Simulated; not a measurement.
A plane-wave DFT run (scalar-relativistic PAW potentials unless the input names others): input and command.

```yaml
crystal:
  lattice:
    - [3.1830776023, 0.0, 0.0]
    - [-1.5915388012, 2.7566260658, 0.0]
    - [0.0, 0.0, 26.7969159374]
  atoms:
    - { symbol: "N", position: [0.3333333333, 0.6666666667, 0.3172006816] }
    - { symbol: Hf, position: [0.6666666667, 0.3333333333, 0.3656945453] }
    - { symbol: "N", position: [0.0, 0.0, 0.414188409] }
    - { symbol: Hf, position: [0.3333333333, 0.6666666667, 0.4632402669] }
    - { symbol: "N", position: [0.6666666667, 0.3333333333, 0.5076141085] }
    - { symbol: Hf, position: [0.0, 0.0, 0.5685910099] }
    - { symbol: "N", position: [0.3333333333, 0.6666666667, 0.5980476649] }
    - { symbol: B, position: [0.3333333333, 1.0, 0.6419189642] }
basis:
  ecutwfc: 420
kpoints:
  mp_grid: { grid: [7, 7, 1] }
hamiltonian:
  xc: pbesol
scf:
  occupations: { method: fermi_dirac, width: 0.15 }
output:
  forces: true
  eigenvalues: true
efield:
  axis: 3
  dipole_correction: true
  ramp_width: 0.04
```

```bash
dft run input.yaml --threads 2 --pin off --max-ram 5120MiB --backend cpu --events-out ev --progress --plain --runs-dir out
```

Abridged log:
```
Basis set: ecut = 420 eV, 4613 PW (Γ), exchange–correlation on 48×48×360 points (8 copies of the dense FFT grid, shifted against one another)
Bands: 63, of which v1, the nominal top of the filled ones, is band 51 counted from 1 (50 counted from 0)
Symmetry: 1 space group operations
k-points: 25 of 49 (time reversal used)
SCF iter   1: F=—  HF=-48465.611510 eV  |F-HF|=—  |Δ(HF+E_count)|=         —  Δρ=1.18e-2  dr2=1.26e0  ethr=1.77e-3  p=0.103 e·Å  D=7.94e-2 V/Å  ΔV_dip=-2.13 eV  dr2_dipole=2.21e-1  V_vac-E_F(+/−)=6.16/8.29 eV  ⟨swp⟩=6.8  Hψ=6903  notcnv=0  defer=4
efield: sawtooth ramp at fractional position 0.9596 (placed from the atoms, in the widest stretch of the axis that holds none; the zero of the levels goes with the place), width 0.0400; the density the first Hamiltonian is built on has a dipole p = 0.103 e·Å; the dipole correction subtracts the counter field D = 7.94e-2 V/Å, which shifts the + side's vacuum level by -2.13 eV against the − side's; the planar-averaged density in the ramp window peaks in size at 1.3e-5 e/Å³
SCF iter   2: F=—  HF=-48465.536215 eV  |F-HF|=—  |Δ(HF+E_count)|=   7.53e-2  Δρ=7.09e-3  dr2=1.45e-1  ethr=1.24e-3  p=0.100 e·Å  D=7.68e-2 V/Å  ΔV_dip=-2.06 eV  dr2_dipole=8.16e-3  V_vac-E_F(+/−)=6.02/8.08 eV  ⟨swp⟩=2.5  Hψ=2432  notcnv=0  defer=29
SCF iter   3: F=—  HF=-48465.511520 eV  |F-HF|=—  |Δ(HF+E_count)|=   2.47e-2  Δρ=1.42e-3  dr2=8.79e-3  ethr=1.44e-4  p=0.098 e·Å  D=7.54e-2 V/Å  ΔV_dip=-2.02 eV  dr2_dipole=2.61e-4  V_vac-E_F(+/−)=6.08/8.10 eV  ⟨swp⟩=2.0  Hψ=2686  notcnv=0  defer=29
SCF iter   4: F=—  HF=-48465.510309 eV  |F-HF|=—  |Δ(HF+E_count)|=   1.21e-3  Δρ=3.31e-4  dr2=4.48e-4  ethr=8.70e-6  p=0.098 e·Å  D=7.55e-2 V/Å  ΔV_dip=-2.02 eV  dr2_dipole=1.70e-5  V_vac-E_F(+/−)=6.07/8.09 eV  ⟨swp⟩=3.3  Hψ=3176  notcnv=0  defer=29
SCF iter   5: F=—  HF=-48465.510310 eV  |F-HF|=—  |Δ(HF+E_count)|=   6.59e-7  Δρ=1.83e-4  dr2=1.56e-4  ethr=4.44e-7  p=0.098 e·Å  D=7.52e-2 V/Å  ΔV_dip=-2.01 eV  dr2_dipole=2.44e-5  V_vac-E_F(+/−)=6.07/8.09 eV  ⟨swp⟩=2.5  Hψ=3091  notcnv=0  defer=29
SCF iter   6: F=—  HF=-48465.510304 eV  |F-HF|=—  |Δ(HF+E_count)|=   5.61e-6  Δρ=9.74e-5  dr2=4.81e-5  ethr=1.54e-7  p=0.097 e·Å  D=7.50e-2 V/Å  ΔV_dip=-2.01 eV  dr2_dipole=9.83e-6  V_vac-E_F(+/−)=6.08/8.09 eV  ⟨swp⟩=2.2  Hψ=2621  notcnv=0  defer=29
SCF iter   7: F=—  HF=-48465.510156 eV  |F-HF|=—  |Δ(HF+E_count)|=   1.49e-4  Δρ=3.26e-5  dr2=7.89e-6  ethr=4.76e-8  p=0.097 e·Å  D=7.49e-2 V/Å  ΔV_dip=-2.01 eV  dr2_dipole=2.19e-6  V_vac-E_F(+/−)=6.08/8.09 eV  ⟨swp⟩=2.5  Hψ=2685  notcnv=0  defer=29
SCF iter   8: F=—  HF=-48465.510157 eV  |F-HF|=—  |Δ(HF+E_count)|=   1.14e-6  Δρ=9.15e-6  dr2=3.25e-7  ethr=7.81e-9  p=0.097 e·Å  D=7.49e-2 V/Å  ΔV_dip=-2.01 eV  dr2_dipole=7.32e-8  V_vac-E_F(+/−)=6.08/8.09 eV  ⟨swp⟩=2.0  Hψ=2385  notcnv=0  defer=29
SCF iter   9: F=-48465.510157 eV  HF=-48465.510157 eV  |F-HF|=3.90e-8  |Δ(HF+E_count)|=   2.56e-7  Δρ=3.71e-6  dr2=4.77e-8  ethr=9.90e-11  p=0.097 e·Å  D=7.49e-2 V/Å  ΔV_dip=-2.01 eV  dr2_dipole=4.89e-10  V_vac-E_F(+/−)=6.08/8.09 eV  ⟨swp⟩=15.4  Hψ=9069  notcnv=0
SCF 1 converged in 9 iterations: F = -48465.510157 eV  dr2 = 4.77e-8
SCF converged after 9 iterations
Free energy (F): -48465.510157 eV
Harris-Foulkes:  -48465.510157 eV  (|F-HF|=3.90e-8)
Internal energy: -48465.243783 eV  (E = F + TS)
E sigma→0 (E₀):  -48465.376970 eV
Entropy (-TS):   -0.266374 eV (-33.297 meV/atom)
Fermi energy:    2.795973 eV
Dipole field:    D = 0.074917 V/Å  (p = 0.097348 e·Å, saw-weighted, corrected)
Work function:   Φ+ = 6.0797 eV   Φ− = 8.0872 eV
Levels:          The Fermi level and band energies are counted from a zero that moves with the ramp; work functions are not
--- Forces (eV/Å), atoms counted from 1 ---
  atom   1  N      0.00476363     0.00716611     4.89302041
  atom   2  Hf    -0.01710871    -0.01955614    -6.59037168
  atom   3  N      0.00805024     0.00537566     1.57663601
  atom   4  Hf     0.01923687     0.06880472    -0.17142860
  atom   5  N     -0.05340418     0.05944627     1.49540496
  atom   6  Hf    -1.18191854    -0.02024648    -5.00982848
  atom   7  N     -0.71949100     2.10644437     3.77087716
  atom   8  B      1.93985779    -2.20744122     0.03563246
```

Apart from outputs, empty bands and the relaxation, which only the reference makes, the input differs from a reference run on usual settings in kpoints.mp_grid.grid: [9, 9, 1] → [7, 7, 1]; scf.occupations.method: "gaussian" → "fermi_dirac"; scf.occupations.width: 0.1 → 0.15. The reference, at the same geometry, ended its own course with largest force 6.956 eV/Å (on an atom or along a direction that it held fixed), no gap on the mesh. This run converged in 9 SCF iterations with an energy at zero smearing 0.78 meV/atom below the reference's, largest force 6.590 eV/Å, no gap on the mesh. Its k mesh is looser than usual, and the result moved.

It took 8.4 s on 2 threads of Intel(R) Xeon(R) 6975P-C (Granite Rapids), on a shared host, peak memory 0.68 GiB.